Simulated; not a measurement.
Crystal: CrN.

```
Cr N
1.0
     2.93230    0.00000    0.00000
     0.00000    2.93230    0.00000
     0.00000    0.00000    4.13465
Cr N
2 2
Direct
  0.50000 0.00000 0.26988
  0.00000 0.50000 0.73012
  0.00000 0.50000 0.23500
  0.50000 0.00000 0.76501
```

The cell is a database's computed one.

Base run:

```yaml
Program: an electronic-structure code
Functional: PBEsol
Potentials_or_basis: built-in PAW
Cutoff: "420 eV (not typed: the program's choice for these potentials)"
k_mesh: 8 × 8 × 6
Occupations: fermi-dirac, width 0.05 eV
Spin: collinear spin, ferromagnetic start
Starting_moments: "[4.5, 4.5, 0.0, 0.0] μB"
Fixed_moment: 9 μB
```

Its results: pressure 49.2 GPa; site moments Cr +2.94; N +0.71 μB; largest force 1.396 eV/Å.

The run is repeated on the same cell with these changes: fixed moment from 9 μB to 7.5 μB; moments at the start from [4.5, 4.5, 0.0, 0.0] to [3.75, 3.75, 0.0, 0.0]. What comes out?

Pressure 22.4 GPa; site moments Cr +2.68; N +0.39 μB; largest force 1.748 eV/Å.

Caveats: the total moment is fixed, so each spin has its own Fermi level; only a ferromagnetic start was run, and an antiferromagnetic order may lie lower in energy; the PAW data sets come from PBE, with cores solved anew for the run's functional, which leaves a small shift of forces and pressure; forces of over 1 eV/Å show positions far from the minimum, so gaps and moduli don't describe the material at rest; the thresholds are loose for stress; the pressure on the cell as given is tens of GPa (some runs).

Of two timed runs behind this (PBEsol single point; inputs of 4 atoms), the shorter took 3.2 s of wall time and the longer 4.4 s, on 2 threads of Intel Xeon Platinum 8259CL (Skylake/Cascade Lake). Launch command: `dft run input.yaml --threads 2 --pin off --max-ram 5632MiB --backend cpu --events-out ev --progress --plain --runs-dir out`. The hosts were shared, and the program was a development build.
